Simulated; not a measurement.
# Hf2Si (110): surface energy and levels, part 2 of 2

Aim: for Hf2Si, cut the (110) surface, relax it and get its surface energy and levels.

DFT PBE, scalar-relativistic, plane waves, PAW.

## Step 5: Relaxing the (110) slab

The input, input.yaml:

```yaml
crystal:
  lattice:
    - [5.1931501926, 0.0, 0.0]
    - [-2.5965750963, 4.6554195864, 0.0]
    - [0.0, 0.0, 27.5054126942]
  atoms:
    - { symbol: Hf, position: [0.0931026422, 0.1862052845, 0.2726736037] }
    - { symbol: Hf, position: [0.4068973578, 0.8137947155, 0.2726736037] }
    - { symbol: Hf, position: [0.75, 0.5, 0.3257848251] }
    - { symbol: Si, position: [0.25, 0.0, 0.3573009394] }
    - { symbol: Si, position: [0.75, 0.0, 0.3573009394] }
    - { symbol: Hf, position: [0.25, 0.5, 0.3888170536] }
    - { symbol: Hf, position: [0.5931026422, 0.1862052845, 0.441928275] }
    - { symbol: Hf, position: [0.9068973578, 0.8137947155, 0.441928275] }
    - { symbol: Hf, position: [0.25, 0.5, 0.4950394965] }
    - { symbol: Si, position: [0.75, 0.0, 0.5265556107] }
    - { symbol: Si, position: [0.25, 0.0, 0.5265556107] }
    - { symbol: Hf, position: [0.75, 0.5, 0.558071725] }
    - { symbol: Hf, position: [0.0931026422, 0.1862052845, 0.6111829464] }
    - { symbol: Hf, position: [0.4068973578, 0.8137947155, 0.6111829464] }
    - { symbol: Hf, position: [0.75, 0.5, 0.6642941679] }
    - { symbol: Si, position: [0.25, 0.0, 0.6958102821] }
    - { symbol: Si, position: [0.75, 0.0, 0.6958102821] }
    - { symbol: Hf, position: [0.25, 0.5, 0.7273263963] }
basis:
  ecutwfc: 420
kpoints:
  mp_grid: { grid: [8, 8, 1] }
hamiltonian:
  xc: pbe
scf:
  occupations: { method: gaussian, width: 0.1 }
output:
  forces: true
  eigenvalues: true
  write_density: true
  write_potential: true
  elf: true
  volumetric_format: npy
relax:
  adjacent_minimum: "off"
  f_tol: 0.02
  max_steps: 60
efield:
  axis: 3
  dipole_correction: true
  ramp_width: 0.04
```

On the command line:

```sh
$ dft run input.yaml --threads 4 --pin off --max-ram 9216MiB --backend cpu --events-out ev --progress --plain --runs-dir out
```

The log of the run:

```text
Warning: RAYON_NUM_THREADS=4 ignored (pool sized by the plan → 4); use --threads N
Engine: dft, aarch64-unknown-linux-gnu
Pseudopotentials: kind: paw
Pseudopotential: Hf, paw, valence charge 26, recommended cutoff 420 eV (normal), Hf.paw
Pseudopotential: Si, paw, valence charge 4, recommended cutoff 420 eV (normal), Si.paw
Functional definition: PBE
  parameter kappa = 0.804
  parameter beta = 0.06672455060314922
  exchange = pbe_x(kappa = kappa, mu = beta*pi^2/3)
  correlation = pbe_c(beta = beta)
Crystal: 18 atoms, lattice volume = 664.979 Å³
Basis set: ecut = 420 eV, 12989 PW (Γ), exchange–correlation on 72×72×384 points (8 copies of the dense FFT grid, shifted against one another)
Bands: 202, of which v1, the nominal top of the filled ones, is band 168 counted from 1 (167 counted from 0)
Symmetry: 4 space group operations
Space group: Cmm2 (ITA 35), of the structure as read, at distance tolerance 8.7e-5 Å
k-points: 21 of 64
Non-local potential: Hf, projectors of the file, l = 0: 3, l = 1: 2, l = 2: 2, l = 3: 3
Non-local potential: Si, projectors of the file, l = 0: 2, l = 1: 2, l = 2: 2
PAW form: soft (Blöchl's): semilocal exchange-correlation on the pseudo side does not see the compensation charge
PAW one-centre angular grid: Hf, 590 points (default); XC on 64 Gauss nodes
PAW one-centre angular grid: Si, 110 points (default); XC on 64 Gauss nodes
Initial density: superposition of atomic densities (neutral atoms: chi_scale 0, normalization atom), corrected by the library's trained network
Initial wavefunctions: pseudopotential atomic-orbital guess
Functional: x = pbe(κ = 0.804, μ = 0.2195149727645171), c = pbe(β = 0.06672455060314922)
SCF iter   1: F=—  HF=-192477.264357 eV  |F-HF|=—  |Δ(HF+E_count)|=         —  Δρ=6.98e-3  dr2=1.63e1  ethr=1.77e-3  p=0.107 e·Å  D=2.92e-2 V/Å  ΔV_dip=-0.80 eV  dr2_dipole=5.17e0  V_vac-E_F(+/−)=3.41/4.22 eV  ⟨swp⟩=7.0  Hψ=15223  notcnv=0  defer=86
efield: sawtooth ramp at fractional position 0.9800 (placed from the atoms, in the widest stretch of the axis that holds none; the zero of the levels goes with the place), width 0.0400; the density the first Hamiltonian is built on has a dipole p = 0.107 e·Å; the dipole correction subtracts the counter field D = 2.92e-2 V/Å, which shifts the + side's vacuum level by -0.80 eV against the − side's; the planar-averaged density in the ramp window peaks in size at 1.5e-4 e/Å³
preconditioner: auto → LDOS  [metal: Δε(μ)=0.027 eV  Ē_g=16.463 eV  σ=0.100 eV  W_gap=0.15  n_scr=148 (ndim 8)  ℏωp=25.4 eV  f_vac=0.443  D(μ)=10.87/eV (n_scr^D=68)  β→1.0]
SCF iter   2: F=—  HF=-192476.963415 eV  |F-HF|=—  |Δ(HF+E_count)|=   3.01e-1  Δρ=6.27e-3  dr2=7.36e0  ethr=1.77e-3  p=0.024 e·Å  D=6.67e-3 V/Å  ΔV_dip=-0.18 eV  dr2_dipole=4.93e0  V_vac-E_F(+/−)=2.83/3.01 eV  ⟨swp⟩=2.0  Hψ=5138  notcnv=0  defer=509
SCF iter   3: F=—  HF=-192476.827063 eV  |F-HF|=—  |Δ(HF+E_count)|=   1.36e-1  Δρ=1.49e-3  dr2=4.53e-1  ethr=1.77e-3  p=0.095 e·Å  D=2.59e-2 V/Å  ΔV_dip=-0.71 eV  dr2_dipole=2.58e-1  V_vac-E_F(+/−)=2.87/3.59 eV  ⟨swp⟩=2.1  Hψ=4007  notcnv=0  defer=509
SCF iter   4: F=—  HF=-192476.813650 eV  |F-HF|=—  |Δ(HF+E_count)|=   1.34e-2  Δρ=6.34e-4  dr2=1.65e-2  ethr=1.35e-4  p=0.087 e·Å  D=2.36e-2 V/Å  ΔV_dip=-0.65 eV  dr2_dipole=2.48e-4  V_vac-E_F(+/−)=2.81/3.46 eV  ⟨swp⟩=2.0  Hψ=4916  notcnv=0  defer=505
SCF iter   5: F=—  HF=-192476.812606 eV  |F-HF|=—  |Δ(HF+E_count)|=   1.04e-3  Δρ=4.67e-4  dr2=2.00e-2  ethr=4.92e-6  p=0.085 e·Å  D=2.32e-2 V/Å  ΔV_dip=-0.64 eV  dr2_dipole=1.68e-2  V_vac-E_F(+/−)=2.78/3.42 eV  ⟨swp⟩=2.1  Hψ=6969  notcnv=0  defer=505
SCF iter   6: F=—  HF=-192476.812156 eV  |F-HF|=—  |Δ(HF+E_count)|=   4.50e-4  Δρ=2.00e-4  dr2=2.75e-3  ethr=4.92e-6  p=0.085 e·Å  D=2.31e-2 V/Å  ΔV_dip=-0.64 eV  dr2_dipole=2.02e-3  V_vac-E_F(+/−)=2.77/3.41 eV  ⟨swp⟩=2.0  Hψ=5334  notcnv=0  defer=505
SCF iter   7: F=—  HF=-192476.812932 eV  |F-HF|=—  |Δ(HF+E_count)|=   7.75e-4  Δρ=9.18e-5  dr2=3.48e-4  ethr=8.19e-7  p=0.084 e·Å  D=2.29e-2 V/Å  ΔV_dip=-0.63 eV  dr2_dipole=2.01e-4  V_vac-E_F(+/−)=2.77/3.40 eV  ⟨swp⟩=2.0  Hψ=5464  notcnv=0  defer=504
SCF iter   8: F=—  HF=-192476.812951 eV  |F-HF|=—  |Δ(HF+E_count)|=   1.92e-5  Δρ=3.67e-5  dr2=1.11e-5  ethr=1.04e-7  p=0.083 e·Å  D=2.27e-2 V/Å  ΔV_dip=-0.62 eV  dr2_dipole=5.16e-6  V_vac-E_F(+/−)=2.77/3.40 eV  ⟨swp⟩=2.0  Hψ=7276  notcnv=0  defer=504
SCF iter   9: F=-192476.812953 eV  HF=-192476.812961 eV  |F-HF|=8.12e-6  |Δ(HF+E_count)|=   1.00e-5  Δρ=1.54e-5  dr2=7.65e-6  ethr=2.98e-9  p=0.083 e·Å  D=2.25e-2 V/Å  ΔV_dip=-0.62 eV  dr2_dipole=2.85e-6  V_vac-E_F(+/−)=2.77/3.39 eV  ⟨swp⟩=24.6  Hψ=54918  notcnv=0
SCF 1 converged in 9 iterations: F = -192476.812953 eV  dr2 = 7.65e-6
relax step   1: F+E_penalty+E_count = -192476.81295289 eV  Δ(F+E_penalty+E_count) = +0.000e0 eV  max|allowed force component| = 1.259e0 eV/Å  Δτ_max = 0.0000 Å  (9 SCF iters, dr2 threshold 1.00e-5 eV, accepted)
[... 13 lines left out ...]
relax step   2: F+E_penalty+E_count = -192477.12109173 eV  Δ(F+E_penalty+E_count) = -3.081e-1 eV  max|allowed force component| = 3.167e-1 eV/Å  Δτ_max = 0.1950 Å  (7 SCF iters, dr2 threshold 9.90e-5 eV, accepted)
[... 14 lines left out ...]
relax step   3: F+E_penalty+E_count = -192477.13886809 eV  Δ(F+E_penalty+E_count) = -1.778e-2 eV  max|allowed force component| = 6.057e-2 eV/Å  Δτ_max = 0.0675 Å  (9 SCF iters, dr2 threshold 6.27e-6 eV, accepted)
[... 11 lines left out ...]
relax step   4: F+E_penalty+E_count = -192477.14064741 eV  Δ(F+E_penalty+E_count) = -1.779e-3 eV  max|allowed force component| = 3.363e-2 eV/Å  Δτ_max = 0.0121 Å  (8 SCF iters, accepted)
[... 10 lines left out ...]
relax step   5: F+E_penalty+E_count = -192477.14086415 eV  Δ(F+E_penalty+E_count) = -2.167e-4 eV  max|allowed force component| = 8.899e-3 eV/Å  Δτ_max = 0.0050 Å  (7 SCF iters, accepted)
WARN: The output density's exchange-correlation potential varies sharply where the density is thin. Do not read a vacuum level from v_tot or v_xc, or from such a field of the output density. On a cell that repeats whose density bears no net charge and no dipole along the vacuum's axis use v_es (v_loc + v_h of the components); under efield.dipole_correction with no amplitude use v_es + v_field, which holds any external_charges[].barrier, or the levels of the report's work_function block, which leave it out; under a non-zero efield.amplitude the vacuum is tilted and has no level; on a cell that repeats and bears such a dipole with no correction it is tilted too, and efield.dipole_correction with no amplitude gives each side of its ramp a level where efield: is served; in a cell that repeats whose density bears a net charge (total_charge, or a fill off its count) it is curved and has none; of a slab under crystal.periodic whose density bears no net charge use v_es, which has a level on each side, short of where the two are joined; of another it falls or rises all the way out and has none; of a slab beside external_charges read slab_vacuum_level instead, which it has where they leave it neutral. The grid or the basis barely resolves most such structure, and the values can differ between equally converged runs; as a rule a tighter scf.convergence.dr2_threshold does not remove it. Where the density itself ripples (under the LDA too) a higher basis.ecutwfc lessens it. The files hold the spikes' plane waves up to the density's cutoff. Files: v_tot_of_output_density and the like, and their columns of v_z.tsv (output.write_potential); v_xc_of_output_density and the like, and their columns of v_comp_z.tsv (output.write_potential_components). Measured: with its Gaussian average of σ = 0.25 Å subtracted twice, the exchange-correlation potential is over 0.1 eV at 1717 of the grid points where the equally averaged density (valence and model cores) is under 1e-3 e/Å³, and 0.411 eV at the most among them, at an averaged density of 7.7e-8 e/Å³. The input density's (outcome.potential() and, of a run that writes arrays, v_tot and v_xc) is over 0.1 eV, so measured, at 94 points of its own thin density, 0.117 eV at the most. See output.write_potential in the manual, Limitations
SCF converged after 7 iterations
Free energy (F): -192477.140864 eV
Harris-Foulkes:  -192477.140864 eV  (|F-HF|=6.80e-8)
Internal energy: -192477.071412 eV  (E = F + TS)
E sigma→0 (E₀):  -192477.106138 eV
Entropy (-TS):   -0.069452 eV (-3.858 meV/atom)
Fermi energy:    7.653625 eV
Dipole field:    D = 0.010124 V/Å  (p = 0.037206 e·Å, saw-weighted, corrected)
Work function:   Φ+ = 3.1797 eV   Φ− = 3.4582 eV
Levels:          The Fermi level and band energies are counted from a zero that moves with the ramp; work functions are not
--- Per-component energies (eV) ---
  E_band       = -3258.045643
  E_kinetic    = 5329.724742
  E_local      = -547518.530027  (includes V_loc(G=0)·N_el)
  E_nonlocal   = -14779.994119
  E_hartree    = 270060.336499
  E_xc         = -3933.971035
  E_vxc        = -3478.085963  (∫ρ·V_xc dr)
  E_paw        = -86203.514234  (= ΣΔE_a)
  E_vpaw       = 17066.966642  (= ΣTr[D̂ρ^β])
  E_aug_tail   = 0.000020  (compensation charges beyond the density's cutoff)
  E_efield     = 0.000188  (sawtooth field / dipole correction)
  E_vefield    = 1.217314  (∫n·V_field dr)
  E_ewald      = 184568.876553
  E_smearing   = -0.069452  (= −TS)
  E_closure    = -0.000000  (closes the sum)
  Σ components = -192477.140864   (vs F -192477.140864, Δ=0.00e0)
--- Forces (eV/Å), atoms counted from 1 ---
  atom   1  Hf    -0.00000000    -0.00889932    -0.00513526
  atom   2  Hf     0.00000000     0.00889932    -0.00513526
  atom   3  Hf    -0.00000000     0.00000000    -0.00129788
  atom   4  Si    -0.00000000     0.00000000     0.00592181
  atom   5  Si     0.00000000     0.00000000     0.00592181
  atom   6  Hf    -0.00000000     0.00000000    -0.00318381
  atom   7  Hf     0.00000000     0.00175345     0.00235244
  atom   8  Hf     0.00000000    -0.00175345     0.00235244
  atom   9  Hf    -0.00000000     0.00000000    -0.00283168
  atom  10  Si    -0.00000000     0.00000000    -0.00111035
  atom  11  Si     0.00000000     0.00000000    -0.00111035
  atom  12  Hf    -0.00000000     0.00000000    -0.00016973
  atom  13  Hf    -0.00000000    -0.00053130     0.00111702
  atom  14  Hf     0.00000000     0.00053130     0.00111702
  atom  15  Hf    -0.00000000     0.00000000    -0.00006774
  atom  16  Si    -0.00000000     0.00000000     0.00180384
  atom  17  Si     0.00000000    -0.00000000     0.00180384
  atom  18  Hf    -0.00000000     0.00000000    -0.00234896
  max |Σ_I F_I| component: 7.81e-7 eV/Å
--- Band table (eV; the first three rows and the last of 21) ---
  k-point 0: bands = ["-54.6334", "-54.3840", "-54.3298", "-54.1393", "-53.8501", "-53.8032", "-53.7741", "-53.7593", "-53.7499", "-53.7352", "-53.7145", "-53.6991", "-23.4681", "-23.2979", "-23.2878", "-23.2636", "-23.2132", "-23.1737", "-23.0898", "-22.9726", "-22.8783", "-22.8086", "-22.7288", "-22.6950", "-22.6865", "-22.6661", "-22.6213", "-22.6130", "-22.6056", "-22.6019", "-22.5782", "-22.5635", "-22.5588", "-22.5210", "-22.5175", "-22.5123", "-22.4780", "-22.4640", "-22.4395", "-22.3995", "-22.3832", "-22.2862", "-22.2738", "-22.1932", "-22.1724", "-22.1441", "-22.1269", "-22.1094", "-4.6612", "-4.6553", "-4.6466", "-4.6214", "-4.6196", "-4.5409", "-4.5369", "-4.4042", "-4.3970", "-4.3890", "-4.3824", "-4.3819", "-4.3568", "-4.3534", "-4.3459", "-4.3371", "-4.3361", "-4.3219", "-4.3147", "-4.2603", "-4.2595", "-4.1350", "-4.1279", "-4.1221", "-4.1206", "-4.1113", "-4.1077", "-4.1042", "-3.8382", "-3.8354", "-3.8345", "-3.8248", "-3.8221", "-3.8195", "-3.8192", "-3.7934", "-3.7819", "-3.7787", "-3.7749", "-3.7719", "-3.7664", "-3.7642", "-3.7631", "-3.7629", "-3.7597", "-3.7590", "-3.7575", "-3.7556", "-3.7544", "-3.7535", "-3.7514", "-3.7488", "-3.7444", "-3.7411", "-3.7399", "-3.7394", "-3.7376", "-3.7358", "-3.7263", "-3.7248", "-3.7230", "-3.7225", "-3.7223", "-3.7196", "-3.7165", "-3.7157", "-3.7119", "-3.7077", "-3.7076", "-3.7071", "-3.7052", "-3.7046", "-3.6998", "-3.6989", "-3.6980", "-3.6960", "-3.6959", "-3.6911", "-3.6907", "-3.6899", "-3.6796", "-3.6794", "-3.6658", "-3.6613", "-2.8347", "-2.4914", "-2.0674", "1.6160", "1.8467", "1.8782", "2.1830", "2.6906", "2.9777", "3.2808", "3.6582", "3.8099", "4.5254", "4.6882", "4.9173", "5.0981", "5.2805", "5.3054", "5.5145", "5.7513", "5.9658", "5.9929", "6.1127", "6.1574", "6.2889", "6.3708", "6.4263", "6.6010", "6.6601", "6.6752", "6.6991", "6.8513", "6.9880", "7.0680", "7.3392", "7.4625", "7.6678", "8.3762", "8.4846", "8.6667", "8.9453", "9.1155", "9.1317", "9.1616", "9.3724", "9.5796", "9.5906", "9.6106", "9.7298", "9.7362", "9.8637", "9.9127", "10.0583", "10.1348", "10.1677", "10.3929", "10.4403", "10.6279", "10.7400", "10.8773", "11.0612", "11.3884", "11.4043", "11.4405", "11.9192", "11.9504", "11.9835", "12.0237", "12.2999", "12.3323"]
[... 3 lines left out ...]
--- Relaxed structure (5 steps of the walk, 5 accepted, 0 SCFs on fresh bases) ---
  F+E_penalty+E_count = -192477.14086415 eV   max|allowed force component| = 8.899e-3 eV/Å
  atoms:
    - { symbol: Hf, position: [0.09420501132624191, 0.18841002265248386, 0.2773236451551768] }
    - { symbol: Hf, position: [0.4057949886737582, 0.8115899773475164, 0.2773236451551768] }
    - { symbol: Hf, position: [0.75, 0.5, 0.3211424560204565] }
    - { symbol: Si, position: [0.25, -1.1491564405288373e-36, 0.35832362604128387] }
    - { symbol: Si, position: [0.75, -4.2518788299566975e-35, 0.35832362604128387] }
    - { symbol: Hf, position: [0.25, 0.5, 0.38743852554107416] }
    - { symbol: Hf, position: [0.5933661155746225, 0.186732231149245, 0.44254513258300426] }
    - { symbol: Hf, position: [0.9066338844253776, 0.8132677688507552, 0.44254513258300426] }
    - { symbol: Hf, position: [0.25, 0.5, 0.4947673813046939] }
    - { symbol: Si, position: [0.75, -1.1491564405288373e-36, 0.5269366050730928] }
    - { symbol: Si, position: [0.25, -1.1491564405288373e-36, 0.5269366050730928] }
    - { symbol: Hf, position: [0.75, 0.5, 0.557090058527463] }
    - { symbol: Hf, position: [0.09274462866507409, 0.18548925733014823, 0.6116842238095467] }
    - { symbol: Hf, position: [0.40725537133492595, 0.8145107426698519, 0.6116842238095467] }
    - { symbol: Hf, position: [0.75, 0.5, 0.6640788197937186] }
    - { symbol: Si, position: [0.25, 1.9535659488990232e-35, 0.6964704229857922] }
    - { symbol: Si, position: [0.75, -1.1491564405288373e-36, 0.6964704229857922] }
    - { symbol: Hf, position: [0.25, 0.5, 0.7191524265168012] }
```

Wall time 14 min (4 threads of Arm Neoverse V1, shared host); peak memory 3.8 GiB.

Step by step:

```
step  E - E(step 1) (eV/cell)  largest force component (eV/Å)
   1                   0.0000                          1.2585
   2                  -0.3081                          0.3167
   3                  -0.3259                          0.0606
   4                  -0.3277                          0.0336
   5                  -0.3279                          0.0089
```

Step 1 is the start.

From the log: work function 3.18 eV (top face), 3.46 eV (bottom face); dipole along +c 0.037 e·Å per cell.

Plane-averaged electrostatic potential energy of an electron across the slab, counted from the Fermi level:

(z (Å), V (eV)): (1.72, 3.46), (2.29, 3.46), (2.58, 3.46), (3.15, 3.46), (3.72, 3.45), (4.01, 3.44), (4.58, 3.40), (5.16, 3.25), (5.73, 2.78), (6.02, 2.24), (6.59, -0.37), (7.16, -7.01), (7.45, -9.16), (8.02, -9.95), (8.60, -6.38), (8.88, -5.72), (9.45, -9.50), (10.03, -11.64), (10.31, -9.71), (10.89, -5.00), (11.46, -5.90), (12.03, -9.03), (12.32, -9.11), (12.89, -6.37), (13.47, -5.11), (13.75, -6.55), (14.33, -11.62), (14.90, -10.24), (15.19, -7.03), (15.76, -4.69), (16.33, -7.55), (16.90, -9.15), (17.19, -8.49), (17.76, -5.19), (18.34, -6.05), (18.62, -9.15), (19.20, -13.39), (19.77, -8.05), (20.06, -4.56), (20.63, 0.40), (21.20, 2.48), (21.49, 2.82), (22.06, 3.09), (22.63, 3.16), (23.21, 3.17), (23.49, 3.18), (24.07, 3.18), (24.64, 3.18), (24.93, 3.18), (25.50, 3.18)

The maps below are laid out on this run's own conventional cell (a, b, c = 5.193, 9.311, 27.505 Å).

Density in a lattice plane of the grid's cell (edges 9.31 and 27.51 Å, at 0.000 of the third edge), which holds Hf.

Ten even steps from '0' (0.00 e/Å³) to '9' (31.03 e/Å³):
```
00000000
00000000
00000000
00000000
00000000
00300000
00000050
04040000
00000090
00900000
00000606
00600000
00000000
01010020
00000000
00000000
00000000
00000000
00000000
00000000
```
Columns run along the first of these edges and rows up along the second, over one cell in 8 and 20 even steps from the bottom left corner. Atoms in the plane (fractional): Hf at (0.09, 0.28), Hf at (0.41, 0.28), Hf at (0.75, 0.32), Hf at (0.25, 0.39), Hf at (0.59, 0.44), Hf at (0.91, 0.44), Hf at (0.25, 0.49), Hf at (0.75, 0.56), Hf at (0.09, 0.61), Hf at (0.41, 0.61), Hf at (0.75, 0.66), Hf at (0.25, 0.72).

ELF in the same plane.

Ten even steps from '0' (0.00) to '9' (0.84):
```
00000000
00000000
00000000
00000000
20702111
72927232
12621191
49194515
63436191
51915343
55155919
21912151
73237262
28382292
17471626
10301212
00000000
00000000
00000000
00000000
```
Columns run along the first of these edges and rows up along the second, over one cell in 8 and 20 even steps from the bottom left corner. Atoms in the plane (fractional): Hf at (0.09, 0.28), Hf at (0.41, 0.28), Hf at (0.75, 0.32), Hf at (0.25, 0.39), Hf at (0.59, 0.44), Hf at (0.91, 0.44), Hf at (0.25, 0.49), Hf at (0.75, 0.56), Hf at (0.09, 0.61), Hf at (0.41, 0.61), Hf at (0.75, 0.66), Hf at (0.25, 0.72).

Both are smooth fields of the valence electrons: close to the nuclei they are not physical.

The highest ELF values outside the cores: 0.86 beside Si, off the lines to its neighbours, 1.0 Å from Si; 0.75 between the atoms, 1.9 Å from Hf; 0.67 in the shell around Si, 1.1 Å from Si.

## Step 6: What the (110) slab gives

γ = (E_slab − N E_bulk) / (2A); here N = 18 and A = 24.18 Å².

|  | as cut | relaxed |
| --- | --- | --- |
| surface energy, mean of both faces | 2.56 J/m² | 2.45 J/m² |
| work function | 2.77 eV (top face), 3.39 eV (bottom face) | 3.18 eV (top face), 3.46 eV (bottom face) |
| dipole along +c (e·Å/cell) | 0.082 | 0.037 |

Spacings of the planes, from the bottom up:

```tsv
plane	atoms	spacing to the next, as cut (Å)	relaxed (Å)	change (%)	rumpling (Å)
1	Hf2	1.461	1.205	-17.5	0.000
2	Hf	0.867	1.023	+18.0	0.000
3	Si2	0.867	0.801	-7.6	0.000
4	Hf	1.461	1.516	+3.8	0.000
5	Hf2	1.461	1.436	-1.7	0.000
6	Hf	0.867	0.885	+2.1	0.000
7	Si2	0.867	0.829	-4.3	0.000
8	Hf	1.461	1.502	+2.8	0.000
9	Hf2	1.461	1.441	-1.3	0.000
10	Hf	0.867	0.891	+2.8	0.000
11	Si2	0.867	0.624	-28.0	0.000
12	Hf				0.000
```

## Step 7: Summary of results

What follows sums up all 2 parts.

```
                                 quantity                                      value
surface energy, (110), cut with Hf on top                                  2.45 J/m²
 work function, (110), cut with Hf on top  3.18 eV (top face), 3.46 eV (bottom face)
```

**Reading.** On (110) the top spacing contracts by 28.0 %, and relaxation gains 0.108 J/m² a face. The runs treat Hf without spin-orbit coupling.
